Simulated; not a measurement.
# Calculated gradients around a point defect for SnO2 with Zr replacing Sn

Defect: Zr replacing Sn, neutral cell, 36 atoms; a supercell of SnO2 (rutile type, P4_2/mnm) built from a refined structure from the COD, with the ions relaxed around the defect (PBE).

Space group Pmmm (No. 47); a = 6.7005, b = 6.7005, c = 9.5595 Å.

```csv
site,Wyckoff,site symmetry,x,y,z
Zr,1a,mmm,0.0000,0.0000,0.0000
Sn2,2q,mm2,0.0000,0.0000,0.3343
Sn4,1f,mmm,0.5000,0.5000,0.0000
Sn5,2t,mm2,0.5000,0.5000,0.3335
Sn7,2s,mm2,0.5000,0.0000,0.1665
Sn8,1d,mmm,0.5000,0.0000,0.5000
Sn10,2r,mm2,0.0000,0.5000,0.1679
Sn11,1g,mmm,0.0000,0.5000,0.5000
O13,2i,2mm,0.3067,0.0000,0.0000
O14,4w,.m.,0.3053,0.0000,0.3331
O16,2k,2mm,0.8059,0.5000,0.0000
O17,4x,.m.,0.8047,0.5000,0.3340
O19,4v,m..,0.5000,0.3054,0.1666
O20,2p,m2m,0.5000,0.3050,0.5000
O22,4u,m..,0.0000,0.8041,0.1686
O23,2n,m2m,0.0000,0.8052,0.5000
```

One atom of each set is listed.

Level of theory: DFT, PBE, plane waves and PAW, scalar-relativistic, 420 eV cutoff, Γ-centred 3×3×2 k-points, Fermi–Dirac smearing 0.01 eV.

C_Q = eQV_zz/h, which is 24.18 MHz for Q = 1 b and V_zz = 10²¹ V/m²; η = (V_xx − V_yy)/V_zz.

Moments used: Q(91Zr) = -176.0 mb; Q(17O) = -25.58 mb. A dash for C_Q marks nuclei without such a moment.

The last gradient column comes from a run on the pure host: its own cell of 6 atoms at the same lattice, PBE, 7×7×10 k-points, ions relaxed with PBE. Small differences can come from the two k-meshes. Its pressure is 11 GPa.

(1) What gradients do the nuclei at and around the defect feel?

## Answers

(1) The run is not spin-polarised.

```tsv
site	atoms alike	distance (Å)	to the next image (Å)	V_zz (10²¹ V/m²)	η	C_Q (MHz)	V_zz (η) in the pure host
Zr	1	0.00	6.70	9.48	0.06	-40.3	Sn 5.70 (0.53)
O13	2	2.06	4.65	-6.84	0.91	4.23	-10.59 (0.14)
O22	4	2.08	5.62	7.55	0.80	-4.67	-10.59 (0.14)
Sn2	2	3.20	6.36	4.26	0.57	–	5.70 (0.53)
O16	2	3.59	3.59	-10.40	0.14	6.44	-10.59 (0.14)
Sn7	2	3.71	3.71	6.14	0.71	–	5.70 (0.53)
Sn10	2	3.71	3.71	6.47	0.21	–	5.70 (0.53)
O14	4	3.78	5.64	-10.66	0.14	6.59	-10.59 (0.14)
O19	4	4.24	4.24	-10.50	0.14	6.50	-10.59 (0.14)
Sn4	1	4.74	4.74	5.58	0.59	–	5.70 (0.53)
O17	4	4.81	4.81	-10.68	0.16	6.61	-10.59 (0.14)
O23	2	4.95	4.95	-10.44	0.17	6.46	-10.59 (0.14)
Sn8	1	5.84	5.84	6.01	0.36	–	5.70 (0.53)
O20	2	6.18	6.18	-10.64	0.16	6.58	-10.59 (0.14)
```

The nearest sites are listed, then the nearest (where missing) and the farthest of each element: 14 of 16 sites, with |V_zz| up to 5.94 on the others.

Against the pure host, among the host's own atoms, the gradient tensor moves most on O13 at 2.06 Å, by 5.75 along its most changed direction (V_zz from -10.59 to -6.84); on O20, the farthest listed (6.18 Å), it moves by 0.13. On O22 the largest value lies along another axis than in the host, so the two V_zz can't be compared directly.

The impurity has 6 O at 2.06–2.08 Å.

The defect repeats with the cell of 36 atoms, so it feels its images. O16, Sn7, Sn10, O19, Sn4, O17 and O23 and others lie about as near to a second image as to the first, so V_zz and η there (zeros too) aren't those beside a lone defect. The relaxation keeps the site symmetry mmm of the start, so the impurity can't leave its site; a start off the site could end lower. Without spin–orbit coupling (the program notes it for Sn and Zr) the gradients can shift by some per cent, and by up to a factor of two, as the program warns. The cell keeps the host's lattice, and with the defect in it the PBE pressure is 12 GPa. Where η is near 1 the sign of V_zz means little.

Time and hardware: of two timed runs behind this (inputs of 6 to 36 atoms), the shorter needed 38 s of wall time and the longer 2 min, on one thread of Arm Neoverse N1 or Intel Xeon Platinum 8488C (Sapphire Rapids). Launch command: `dft run input.yaml --threads 1 --pin off --max-ram 3072MiB --backend cpu --events-out ev --progress --plain --runs-dir out`. The machines were shared, and the program was a development build.
